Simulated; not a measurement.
How far is PAW off for KBiS2?

```yaml
crystal:
  lattice:
    - [2.06440, 1.19188, 7.36347]
    - [-2.06440, 1.19188, 7.36347]
    - [0.00000, -2.38376, 7.36347]
  atoms:
    - { symbol: K, position: [0.50000, 0.50000, 0.50000] }
    - { symbol: Bi, position: [0.00000, 0.00000, 0.00000] }
    - { symbol: S, position: [0.73773, 0.73773, 0.73773] }
    - { symbol: S, position: [0.26227, 0.26227, 0.26227] }
```

Atoms are numbered in the order listed.

The cell is a measured one (Crystallography Open Database entry 1559617); the temperature and pressure of the measurement aren't taken into account, and nothing was relaxed.

Spin–orbit coupling is left out, though it moves levels of the heavy atoms by tenths of an eV or more.

Levels of theory: DFT, PBE, PAW with the program's default frozen-core files, scalar-relativistic; DFT, PBE, all-electron PAW with datasets made for the crystal, scalar-relativistic; DFT, PBE, all-electron LAPW, scalar-relativistic.

For PAW: a Γ-centred 8×8×8 k mesh, Fermi–Dirac smearing of 0.01 eV, cutoff 420 eV, no spin polarisation. The crystal-made all-electron datasets (AE datasets) take a cutoff of 260 eV at this cell. LAPW targets a basis error of 1 meV/atom. The runs share mesh, smearing and spin set-up. Plane-wave (PAW) pressures include the program's estimate of the Pulay term.

Stress and pressure are positive in compression.

No spin–orbit coupling: at heavy atoms the gradients can be off by tens of per cent for that reason.

Levels count from the top of the valence band.

```tsv
quantity	PAW	AE datasets	LAPW
pressure (GPa)	1.11	1.12	1.12
stress xx (GPa)	1.07	1.08	1.08
stress zz (GPa)	1.18	1.19	1.19
force on S3, z (eV/Å)	0.046	0.048	0.048
band gap (eV)	1.463	1.464	1.464
highest filled level at F (eV)	-0.788	-0.788	-0.788
lowest empty level at F (eV)	2.771	2.772	2.772
highest filled level at Γ (eV)	-0.745	-0.745	-0.745
lowest empty level at Γ (eV)	1.618	1.619	1.619
highest filled level at L (eV)	-0.482	-0.482	-0.482
lowest empty level at L (eV)	2.746	2.747	2.747
field gradient Vzz at K1 (10²¹ V/m²)	-1.50	-1.48	–
field gradient Vzz at Bi2 (10²¹ V/m²)	2.07	2.18	–
field gradient Vzz at S3 (10²¹ V/m²)	-1.13	-1.13	–
```

PAW's pressure differs from the LAPW value by about 0.01 GPa or less.

Cost: 3 timed runs behind this (inputs of 4 atoms) took 21 to 55 s of wall time each, on one thread (processor not recorded). The program was a development build.
